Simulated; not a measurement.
# ZnSe: energy over two strains

How does the energy of ZnSe (F-43m, No. 216; 2 atoms in the cell) change over two coordinates at once? A grid of runs gives the map.

Method: DFT PBE, scalar-relativistic, plane waves, PAW.

2 further runs of the same task are left out: 2 set aside as unsound or not needed.

### 1 The starting structure

It takes space group F-43m (No. 216, cubic). Conventional cell: a = 5.732 Å, b = 5.732 Å, c = 5.732 Å, α = 90.00°, β = 90.00°, γ = 90.00°. Zn (site symmetry -43m) is surrounded by 4 Se at 2.48 Å. Se (site symmetry -43m) is surrounded by 4 Zn at 2.48 Å.

Coordinates:

```cif
data_structure
_symmetry_space_group_name_H-M 'F-43m'
_symmetry_Int_Tables_number 216
_cell_length_a 5.7317
_cell_length_b 5.7317
_cell_length_c 5.7317
_cell_angle_alpha 90.000
_cell_angle_beta 90.000
_cell_angle_gamma 90.000
_cell_volume 188.30
loop_
_atom_site_label
_atom_site_type_symbol
_atom_site_symmetry_multiplicity
_atom_site_Wyckoff_symbol
_atom_site_fract_x
_atom_site_fract_y
_atom_site_fract_z
_atom_site_occupancy
Zn1 Zn 4 a 0.00000 0.00000 0.00000 1
Se1 Se 4 c 0.25000 0.25000 0.25000 1
```

This cell was relaxed beforehand with the same method: volume 23.54 Å³/atom, gap on the mesh 1.15 eV.

### 2 The grid

The energy is mapped over two homogeneous strains; x, y and z are the crystal's own axes (z along the conventional c), which in the input's Cartesian frame point along (1.00, 0.00, 0.00), (0.00, 0.00, -1.00), (0.00, 1.00, 0.00).

First coordinate, strain +e along x and -e along y: 7 values from −4.00 %. Second coordinate, strain +e along z and -e/2 along x and y: 7 values from −11.0 %.

Nothing else is relaxed (symmetry fixes all fractional coordinates). Energies count from the relaxed crystal. Points are written as (first, second).

Below, 7 of the grid's runs; all are launched alike.

### 3 Grid point (−2.67 %, 3.7 %)

input.yaml reads:

```yaml
crystal:
  lattice:
    - [0.0, 2.9710091842, 2.8897628156]
    - [2.7367273275, 0.0, 2.8897628156]
    - [2.7367273275, 2.9710091842, 0.0]
  atoms:
    - { symbol: Zn, position: [0.0, 0.0, 0.0] }
    - { symbol: Se, position: [0.75, 0.75, 0.75] }
basis:
  ecutwfc: 520.0
kpoints:
  mp_grid: { grid: [8, 8, 8] }
hamiltonian:
  xc: pbe
  pseudopotentials: { kind: paw, paw: { folder: soft_1 } }
scf:
  occupations: { method: gaussian, width: 0.05 }
output:
  forces: true
  stress: true
  eigenvalues: true
```

Run with:

```
$ dft run input.yaml --threads 1 --pin off --max-ram 2048MiB --backend cpu --events-out ev --progress --plain --runs-dir out
```

Output, cut to the lines that bear on the results:

```text
Warning: RAYON_NUM_THREADS=1 ignored (pool sized by the plan → 1); use --threads N
[...]
Pseudopotentials: kind: paw
Pseudopotential: Zn, paw, valence charge 12, recommended cutoff 420 eV (normal), <dir>
Pseudopotential: Se, paw, valence charge 16, recommended cutoff 420 eV (normal), <dir>
Functional definition: PBE
[...]
Crystal: 2 atoms, lattice volume = 46.992 Å³
Basis set: ecut = 520 eV, 1275 PW (Γ), exchange–correlation on 64×60×64 points (8 copies of the dense FFT grid, shifted against one another)
Bands: 18, of which v1, the nominal top of the filled ones, is band 14 counted from 1 (13 counted from 0)
Symmetry: 4 space group operations
Space group: F222 (ITA 22), of the structure as read, at distance tolerance 3.6e-5 Å
k-points: 95 of 512 (time reversal used)
[...]
SCF iter   1: F=—  HF=-8789.883196 eV  |F-HF|=—  |Δ(HF+E_count)|=         —  Δρ=6.20e-2  dr2=1.10e0  ethr=3.10e-3  ⟨swp⟩=6.0  Hψ=9402  notcnv=0
[...]
SCF iter   8: F=-8789.535056 eV  HF=-8789.535056 eV  |F-HF|=6.74e-8  |Δ(HF+E_count)|=   2.01e-7  Δρ=1.82e-5  dr2=8.28e-8  ethr=3.57e-10  ⟨swp⟩=3.2  Hψ=7852  notcnv=0
[...]
SCF converged after 8 iterations
Free energy (F): -8789.535056 eV
[...]
E sigma→0 (E₀):  -8789.535056 eV
Fermi energy:    6.754067 eV
[...]
--- Forces (eV/Å), atoms counted from 1 ---
  atom   1  Zn     0.00000000     0.00000000     0.00000000
  atom   2  Se    -0.00000000     0.00000000     0.00000000
[...]
--- Stress (GPa, compression-positive) ---
        1.446276       0.000000      -0.000000
        0.000000      -1.270481      -0.000000
       -0.000000      -0.000000      -0.065960
  P = ⅓ Tr σ = 0.0366 GPa (0.366 kbar)
--- Band table (eV; the first three rows and the last of 95) ---
  k-point 0: bands = ["-40.6796", "-40.6763", "-40.6719", "-40.6669", "-40.6621", "-6.9413", "-0.3295", "-0.3155", "-0.2954", "0.0177", "0.0265", "5.9750", "6.1018", "6.2558", "7.2523", "11.9448", "11.9713", "11.9838"]
[...]
```

Wall time 25 s (1 thread of Arm Neoverse N1, shared host); peak memory 0.4 GiB.

On the map this point reads 8.5 meV/atom.

### 4 Point (−2.67 %, −3.7 %)

input.yaml, as its differences from that of step 3:

```diff
@@ -2,5 +2,5 @@
   lattice:
-    - [0.0, 2.9710091842, 2.8897628156]
-    - [2.7367273275, 0.0, 2.8897628156]
-    - [2.7367273275, 2.9710091842, 0.0]
+    - [0.0, 2.760657034, 2.9949388907]
+    - [2.8419034026, 0.0, 2.9949388907]
+    - [2.8419034026, 2.760657034, 0.0]
   atoms:
```

Run with:

```
$ dft run input.yaml --threads 1 --pin off --max-ram 2048MiB --backend cpu --events-out ev --progress --plain --runs-dir out
```

Output, cut to the lines that bear on the results:

```text
[...]
SCF converged after 9 iterations
Free energy (F): -8789.533933 eV
[...]
E sigma→0 (E₀):  -8789.533933 eV
Fermi energy:    6.744565 eV
[...]
--- Forces (eV/Å), atoms counted from 1 ---
  atom   1  Zn    -0.00000000     0.00000000     0.00000000
  atom   2  Se     0.00000000    -0.00000000     0.00000000
[...]
--- Stress (GPa, compression-positive) ---
        0.519045       0.000000      -0.000000
        0.000000       1.280272       0.000000
       -0.000000       0.000000      -1.671943
  P = ⅓ Tr σ = 0.0425 GPa (0.425 kbar)
--- Band table (eV; the first three rows and the last of 95) ---
  k-point 0: bands = ["-40.6783", "-40.6764", "-40.6743", "-40.6650", "-40.6613", "-6.9415", "-0.3351", "-0.3093", "-0.2990", "0.0167", "0.0256", "5.9319", "6.1619", "6.2390", "7.2502", "11.9479", "11.9621", "11.9860"]
[...]
```

Wall time 24 s (1 thread of Arm Neoverse N1, shared host); peak memory 0.4 GiB.

Energy on the map's scale: 9.0 meV/atom.

### 5 The run at (−2.67 %, −11.0 %)

input.yaml, as its differences from that of step 4:

```diff
@@ -2,5 +2,5 @@
   lattice:
-    - [0.0, 2.760657034, 2.9949388907]
-    - [2.8419034026, 0.0, 2.9949388907]
-    - [2.8419034026, 2.760657034, 0.0]
+    - [0.0, 2.5505914671, 3.0999716741]
+    - [2.9469361861, 0.0, 3.0999716741]
+    - [2.9469361861, 2.5505914671, 0.0]
   atoms:
```

Run with:

```
$ dft run input.yaml --threads 1 --pin off --max-ram 2048MiB --backend cpu --events-out ev --progress --plain --runs-dir out
```

Output, cut to the lines that bear on the results:

```text
Warning: RAYON_NUM_THREADS=1 ignored (pool sized by the plan → 1); use --threads N
[...]
Pseudopotentials: kind: paw
Pseudopotential: Zn, paw, valence charge 12, recommended cutoff 420 eV (normal), <dir>
Pseudopotential: Se, paw, valence charge 16, recommended cutoff 420 eV (normal), <dir>
Functional definition: PBE
[...]
Crystal: 2 atoms, lattice volume = 46.601 Å³
Basis set: ecut = 520 eV, 1265 PW (Γ), exchange–correlation on 60×64×60 points (8 copies of the dense FFT grid, shifted against one another)
Bands: 18, of which v1, the nominal top of the filled ones, is band 14 counted from 1 (13 counted from 0)
Symmetry: 4 space group operations
Space group: F222 (ITA 22), of the structure as read, at distance tolerance 3.6e-5 Å
k-points: 95 of 512 (time reversal used)
[...]
SCF iter   1: F=—  HF=-8789.808969 eV  |F-HF|=—  |Δ(HF+E_count)|=         —  Δρ=6.22e-2  dr2=1.09e0  ethr=3.10e-3  ⟨swp⟩=5.9  Hψ=9315  notcnv=0
[...]
SCF iter   8: F=-8789.462838 eV  HF=-8789.462838 eV  |F-HF|=8.50e-8  |Δ(HF+E_count)|=   2.92e-7  Δρ=1.98e-5  dr2=9.69e-8  ethr=3.57e-10  ⟨swp⟩=3.2  Hψ=8235  notcnv=0
[...]
SCF converged after 8 iterations
Free energy (F): -8789.462838 eV
[...]
E sigma→0 (E₀):  -8789.462838 eV
Fermi energy:    6.892251 eV
[...]
--- Forces (eV/Å), atoms counted from 1 ---
  atom   1  Zn     0.00000000     0.00000000     0.00000000
  atom   2  Se     0.00000000     0.00000000     0.00000000
[...]
--- Stress (GPa, compression-positive) ---
        0.016028       0.000000       0.000000
        0.000000       2.928241       0.000000
        0.000000       0.000000      -2.868706
  P = ⅓ Tr σ = 0.0252 GPa (0.252 kbar)
--- Band table (eV; the first three rows and the last of 95) ---
  k-point 0: bands = ["-40.5683", "-40.5653", "-40.5504", "-40.5398", "-40.5335", "-6.8407", "-0.2481", "-0.2176", "-0.1746", "0.0902", "0.1103", "5.8862", "6.1977", "6.4973", "7.2872", "12.1748", "12.2529", "12.2754"]
[...]
```

Run time: 24 s. Hardware: 1 thread of Arm Neoverse N1, shared host; peak memory 0.4 GiB.

That is 44.6 meV/atom from the zero.

### 6 Grid point (−2.67 %, 11.0 %)

input.yaml, as its differences from that of step 5:

```diff
@@ -2,5 +2,5 @@
   lattice:
-    - [0.0, 2.5505914671, 3.0999716741]
-    - [2.9469361861, 0.0, 3.0999716741]
-    - [2.9469361861, 2.5505914671, 0.0]
+    - [0.0, 3.1810747511, 2.7847300321]
+    - [2.6316945441, 0.0, 2.7847300321]
+    - [2.6316945441, 3.1810747511, 0.0]
   atoms:
```

Run with:

```
$ dft run input.yaml --threads 1 --pin off --max-ram 2048MiB --backend cpu --events-out ev --progress --plain --runs-dir out
```

Output, cut to the lines that bear on the results:

```text
[...]
SCF converged after 8 iterations
Free energy (F): -8789.442370 eV
[...]
E sigma→0 (E₀):  -8789.442370 eV
Fermi energy:    6.869491 eV
[...]
--- Forces (eV/Å), atoms counted from 1 ---
  atom   1  Zn     0.00000000     0.00000000     0.00000000
  atom   2  Se     0.00000000     0.00000000     0.00000000
[...]
--- Stress (GPa, compression-positive) ---
        2.947217       0.000000       0.000000
        0.000000      -4.672647       0.000000
        0.000000       0.000000       2.111961
  P = ⅓ Tr σ = 0.1288 GPa (1.288 kbar)
--- Band table (eV; the first three rows and the last of 95) ---
  k-point 0: bands = ["-40.5656", "-40.5625", "-40.5561", "-40.5300", "-40.5266", "-6.8448", "-0.2808", "-0.2064", "-0.1917", "0.0789", "0.1003", "5.6836", "6.4082", "6.4915", "7.2475", "12.1690", "12.2001", "12.2602"]
[...]
```

It took 23 s on 1 thread of Arm Neoverse N1, shared host; peak memory 0.4 GiB.

That is 54.8 meV/atom from the zero.

### 7 Point (−2.67 %, −7.3 %)

input.yaml, as its differences from that of step 6:

```diff
@@ -2,5 +2,5 @@
   lattice:
-    - [0.0, 3.1810747511, 2.7847300321]
-    - [2.6316945441, 0.0, 2.7847300321]
-    - [2.6316945441, 3.1810747511, 0.0]
+    - [0.0, 2.6557675422, 3.0473836366]
+    - [2.8943481485, 0.0, 3.0473836366]
+    - [2.8943481485, 2.6557675422, 0.0]
   atoms:
```

Run with:

```
$ dft run input.yaml --threads 1 --pin off --max-ram 2048MiB --backend cpu --events-out ev --progress --plain --runs-dir out
```

Output, cut to the lines that bear on the results:

```text
[...]
SCF converged after 8 iterations
Free energy (F): -8789.505683 eV
[...]
E sigma→0 (E₀):  -8789.505683 eV
Fermi energy:    6.813346 eV
[...]
--- Forces (eV/Å), atoms counted from 1 ---
  atom   1  Zn    -0.00000000     0.00000000    -0.00000000
  atom   2  Se     0.00000000    -0.00000000     0.00000000
[...]
--- Stress (GPa, compression-positive) ---
        0.226712       0.000000      -0.000000
        0.000000       2.211069      -0.000000
       -0.000000      -0.000000      -2.309303
  P = ⅓ Tr σ = 0.0428 GPa (0.428 kbar)
--- Band table (eV; the first three rows and the last of 95) ---
  k-point 0: bands = ["-40.6386", "-40.6359", "-40.6273", "-40.6174", "-40.6124", "-6.9041", "-0.3058", "-0.2775", "-0.2494", "0.0428", "0.0572", "5.8941", "6.1642", "6.3653", "7.2614", "12.0265", "12.0704", "12.0936"]
[...]
```

It took 25 s on 1 thread of Arm Neoverse N1, shared host; peak memory 0.4 GiB.

That is 23.2 meV/atom from the zero.

### 8 Grid point (−2.67 %, 0.0 %)

input.yaml, as its differences from that of step 7:

```diff
@@ -2,5 +2,5 @@
   lattice:
-    - [0.0, 2.6557675422, 3.0473836366]
-    - [2.8943481485, 0.0, 3.0473836366]
-    - [2.8943481485, 2.6557675422, 0.0]
+    - [0.0, 2.8658331091, 2.9423508531]
+    - [2.7893153651, 0.0, 2.9423508531]
+    - [2.7893153651, 2.8658331091, 0.0]
   atoms:
```

Run with:

```
$ dft run input.yaml --threads 1 --pin off --max-ram 2048MiB --backend cpu --events-out ev --progress --plain --runs-dir out
```

Output, cut to the lines that bear on the results:

```text
[...]
SCF converged after 8 iterations
Free energy (F): -8789.544770 eV
[...]
E sigma→0 (E₀):  -8789.544770 eV
Fermi energy:    6.720433 eV
[...]
--- Forces (eV/Å), atoms counted from 1 ---
  atom   1  Zn    -0.00000000     0.00000000    -0.00000000
  atom   2  Se     0.00000000    -0.00000000     0.00000000
[...]
--- Stress (GPa, compression-positive) ---
        0.919041       0.000000      -0.000000
        0.000000       0.117824      -0.000000
       -0.000000      -0.000000      -0.930630
  P = ⅓ Tr σ = 0.0354 GPa (0.354 kbar)
--- Band table (eV; the first three rows and the last of 95) ---
  k-point 0: bands = ["-40.6921", "-40.6889", "-40.6881", "-40.6836", "-40.6795", "-6.9537", "-0.3373", "-0.3248", "-0.3143", "0.0099", "0.0156", "6.0007", "6.1102", "6.1920", "7.2489", "11.9216", "11.9346", "11.9466"]
[...]
```

It took 23 s on 1 thread of Arm Neoverse N1, shared host; peak memory 0.4 GiB.

On the map this point reads 3.6 meV/atom.

### 9 Point (−2.67 %, 7.3 %)

input.yaml, as its differences from that of step 8:

```diff
@@ -2,5 +2,5 @@
   lattice:
-    - [0.0, 2.8658331091, 2.9423508531]
-    - [2.7893153651, 0.0, 2.9423508531]
-    - [2.7893153651, 2.8658331091, 0.0]
+    - [0.0, 3.075898676, 2.8373180697]
+    - [2.6842825816, 0.0, 2.8373180697]
+    - [2.6842825816, 3.075898676, 0.0]
   atoms:
@@ -21 +21,5 @@
   eigenvalues: true
+  write_density: true
+  write_potential: true
+  elf: true
+  volumetric_format: npy
```

Run with:

```
$ dft run input.yaml --threads 1 --pin off --max-ram 2048MiB --backend cpu --events-out ev --progress --plain --runs-dir out
```

Output, cut to the lines that bear on the results:

```text
Warning: RAYON_NUM_THREADS=1 ignored (pool sized by the plan → 1); use --threads N
[...]
Pseudopotentials: kind: paw
Pseudopotential: Zn, paw, valence charge 12, recommended cutoff 420 eV (normal), <dir>
Pseudopotential: Se, paw, valence charge 16, recommended cutoff 420 eV (normal), <dir>
Functional definition: PBE
[...]
Crystal: 2 atoms, lattice volume = 46.853 Å³
Basis set: ecut = 520 eV, 1265 PW (Γ), exchange–correlation on 64×60×64 points (8 copies of the dense FFT grid, shifted against one another)
Bands: 18, of which v1, the nominal top of the filled ones, is band 14 counted from 1 (13 counted from 0)
Symmetry: 4 space group operations
Space group: F222 (ITA 22), of the structure as read, at distance tolerance 3.6e-5 Å
k-points: 95 of 512 (time reversal used)
[...]
SCF iter   1: F=—  HF=-8789.849017 eV  |F-HF|=—  |Δ(HF+E_count)|=         —  Δρ=6.21e-2  dr2=1.10e0  ethr=3.10e-3  ⟨swp⟩=6.0  Hψ=9330  notcnv=0
[...]
SCF iter   8: F=-8789.501938 eV  HF=-8789.501938 eV  |F-HF|=3.84e-8  |Δ(HF+E_count)|=   1.17e-7  Δρ=1.45e-5  dr2=5.19e-8  ethr=3.57e-10  ⟨swp⟩=6.3  Hψ=11844  notcnv=0
[...]
SCF converged after 8 iterations
Free energy (F): -8789.501938 eV
[...]
E sigma→0 (E₀):  -8789.501938 eV
Fermi energy:    6.804540 eV
[...]
--- Forces (eV/Å), atoms counted from 1 ---
  atom   1  Zn     0.00000000     0.00000000     0.00000000
  atom   2  Se     0.00000000     0.00000000     0.00000000
[...]
--- Stress (GPa, compression-positive) ---
        2.115500       0.000000       0.000000
        0.000000      -2.869190       0.000000
        0.000000       0.000000       0.939037
  P = ⅓ Tr σ = 0.0618 GPa (0.618 kbar)
--- Band table (eV; the first three rows and the last of 95) ---
  k-point 0: bands = ["-40.6366", "-40.6360", "-40.6296", "-40.6144", "-40.6105", "-6.9048", "-0.3144", "-0.2714", "-0.2540", "0.0407", "0.0553", "5.8326", "6.2368", "6.3548", "7.2543", "12.0279", "12.0564", "12.0929"]
[...]
```

Wall time 31 s (1 thread of Arm Neoverse N1, shared host); peak memory 0.39 GiB.

The maps below are laid out on this run's own conventional cell (a, b, c = 5.369, 5.675, 6.152 Å).

Density in a lattice plane of the grid's cell (edges 5.37 and 6.15 Å, at 0.000 of the third edge), which holds Zn.

Values in e/Å³, 12 rows by 10 columns:
```
 4.93  0.98  0.19  0.07  0.03  0.02  0.03  0.07  0.19  0.97
 0.29  0.22  0.16  0.11  0.06  0.04  0.06  0.11  0.16  0.22
 0.07  0.11  0.15  0.15  0.11  0.09  0.11  0.15  0.15  0.11
 0.04  0.06  0.11  0.16  0.22  0.29  0.22  0.16  0.11  0.06
 0.02  0.03  0.07  0.19  0.98  4.93  0.97  0.19  0.07  0.03
 0.01  0.02  0.08  0.24  3.89 46.59  3.89  0.24  0.06  0.02
 0.02  0.03  0.07  0.19  0.97  4.93  0.98  0.19  0.07  0.03
 0.04  0.06  0.11  0.16  0.22  0.29  0.22  0.16  0.11  0.06
 0.09  0.11  0.15  0.15  0.11  0.07  0.11  0.15  0.15  0.11
 0.29  0.22  0.16  0.11  0.06  0.04  0.06  0.11  0.16  0.22
 4.93  0.97  0.19  0.07  0.03  0.02  0.03  0.07  0.19  0.98
46.59  3.89  0.24  0.06  0.02  0.01  0.02  0.08  0.24  3.89
```
Columns run along the first of these edges and rows up along the second, over one cell in 10 and 12 even steps from the bottom left corner. Atoms in the plane (fractional): Zn at (0.00, 0.00), Zn at (0.50, 0.50).

ELF in the same plane.

Values, 12 rows by 10 columns:
```
0.03 0.12 0.19 0.18 0.06 0.02 0.06 0.18 0.19 0.12
0.16 0.20 0.41 0.41 0.16 0.05 0.16 0.41 0.41 0.20
0.13 0.27 0.52 0.52 0.27 0.13 0.27 0.52 0.52 0.27
0.05 0.16 0.41 0.41 0.20 0.16 0.20 0.40 0.41 0.16
0.02 0.06 0.18 0.19 0.12 0.03 0.12 0.19 0.18 0.06
0.01 0.02 0.10 0.16 0.04 0.00 0.04 0.16 0.10 0.02
0.02 0.06 0.18 0.19 0.12 0.03 0.12 0.19 0.18 0.06
0.05 0.16 0.41 0.41 0.20 0.16 0.20 0.41 0.41 0.16
0.13 0.27 0.52 0.52 0.27 0.13 0.27 0.52 0.52 0.27
0.16 0.20 0.40 0.41 0.16 0.05 0.16 0.41 0.41 0.20
0.03 0.12 0.19 0.18 0.06 0.02 0.06 0.18 0.19 0.12
0.00 0.04 0.16 0.10 0.02 0.01 0.02 0.10 0.16 0.04
```
Columns run along the first of these edges and rows up along the second, over one cell in 10 and 12 even steps from the bottom left corner. Atoms in the plane (fractional): Zn at (0.00, 0.00), Zn at (0.50, 0.50).

Both are smooth fields of the valence electrons: close to the nuclei they are not physical.

The highest ELF values outside the cores: 0.83 on the Se–Zn line, 0.9 Å from Se.

That is 25.0 meV/atom from the zero.

### 10 Energy over the grid

28 points were computed, 21 more follow by symmetry. Energies in meV/atom, from the relaxed crystal:

```
strain +e along z and -e/2 along x and y (%) ↓, strain +e along x and -e along y (%) →  −4.00  −2.67  −1.33  0.00  1.33  2.67  4.00
                                                                                  11.0   57.3   54.8   53.3  52.8  53.3  54.8  57.3
                                                                                   7.3   28.2   25.0   23.1  22.5  23.1  25.0  28.2
                                                                                   3.7   12.3    8.5    6.2   5.4   6.2   8.5  12.3
                                                                                   0.0    8.1    3.6    0.9   0.0   0.9   3.6   8.1
                                                                                  −3.7   14.2    9.0    5.9   4.9   5.9   9.0  14.2
                                                                                  −7.3   29.0   23.2   19.7  18.5  19.7  23.2  29.0
                                                                                 −11.0   51.0   44.6   40.7  39.4  40.7  44.6  51.0
```

On the same grid, band gap on the k-mesh (eV):

```tsv
strain +e along z and -e/2 along x and y (%) ↓, strain +e along x and -e along y (%) →	−4.00	−2.67	−1.33	0.00	1.33	2.67	4.00
11.0	0.74	0.76	0.78	0.79	0.78	0.76	0.74
7.3	0.87	0.90	0.93	0.96	0.93	0.90	0.87
3.7	0.96	1.00	1.03	1.07	1.03	1.00	0.96
0.0	1.01	1.06	1.10	1.15	1.10	1.06	1.01
−3.7	0.99	1.01	1.02	1.03	1.02	1.01	0.99
−7.3	0.87	0.90	0.91	0.92	0.91	0.90	0.87
−11.0	0.76	0.79	0.81	0.81	0.81	0.79	0.76
```

### 11 What came out

| quantity | value |
| --- | --- |
| lowest point | (0.00 %, 0.0 %), 0.0 meV/atom |
| highest computed point | (−4.00 %, 11.0 %), 57.3 meV/atom above the lowest |
| band gap on the k-mesh (eV) | 0.74 at (−4.00 %, 11.0 %) to 1.15 at (0.00 %, 0.0 %); 1.15 at the lowest point |
| time for all points | 10 min on 1 thread, shared host |

The lowest computed point is at (0.00 %, 0.0 %), which is the relaxed crystal itself. No other kind of well shows on this grid. The highest computed point, (−4.00 %, 11.0 %), lies 57.3 meV/atom above the lowest. Round the minimum the two coordinates are nearly uncoupled. The curvatures of the interpolated surface at the minimum, over the volume, give stiffnesses of about 70 and 52 GPa for the two patterns (per unit amplitude as drawn, so not the usual moduli); on a grid this wide they are rough.

The gaps are Kohn-Sham values of a semilocal functional, not quasiparticle or optical gaps. Such gaps usually fall short of the measured ones.
